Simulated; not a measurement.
## Zr2CN: what symmetry allows forces and stress to be

```
CELL_PARAMETERS angstrom
1.62157 0.93622 4.97381
-1.62157 0.93622 4.97381
0.00000 -1.87243 4.97381
ATOMIC_POSITIONS crystal
Zr 0.75956 0.75956 0.75956
Zr 0.24867 0.24867 0.24867
C 0.99745 0.99745 0.99745
N 0.49433 0.49433 0.49433
```

Level of theory: DFT PBE, scalar-relativistic, plane waves, PAW.

Plane waves to 420 eV, a k mesh through Γ of 15×15×15 on the computed 4-atom cell and Gaussian smearing (0.10 eV); no spin polarisation.

This distorted cell has space group R3m, with 6 operations.

Task: Without a calculation: in which directions can each atom feel a force?

Result: A force must be left unchanged by every operation that keeps its atom in place, so it lies in the space that those operations leave fixed. Atoms that the group maps onto each other feel forces of one size.
```csv
atom,site symmetry,operations at the site,equivalent to atom,allowed force (Cartesian)
Zr1,3m,6,1,"along (0.00, 0.00, 1.00)"
Zr2,3m,6,2,"along (0.00, 0.00, 1.00)"
C3,3m,6,3,"along (0.00, 0.00, 1.00)"
N4,3m,6,4,"along (0.00, 0.00, 1.00)"
```

That leaves 4 independent force components of 12, tied by 1 condition that the forces sum to zero, so 3 remain. A relaxation in this cell that keeps the symmetry moves the atoms in these directions alone.

Task: And the stress tensor?

Result: It must be invariant under the point group, which leaves 2 independent components: yz, xz, xy vanish; xx = yy.

Task: Do the computed values obey this?

Result: Yes. Forces (eV/Å):
```
Zr1  0.000  0.000 -4.994
Zr2  0.000  0.000  1.706
C3   0.000  0.000  1.069
N4   0.000  0.000  2.219
```

Stress (GPa, compression positive, xx yy zz yz xz xy): 29.30 29.30 41.77 0.00 0.00 0.00. The program imposes the same operations on density, forces and stress, so this confirms the analysis and is no independent test of the calculation.

Spin polarisation was left out, and a magnetic state may lie lower.

Run time: the PBE single point behind this (4 atoms in its input) took 26 s on one thread (processor not recorded). Command: `dft run input.yaml --threads 1 --pin off --max-ram 1331MiB --backend cpu --events-out ev --progress --plain --runs-dir out`. The program was a development build.
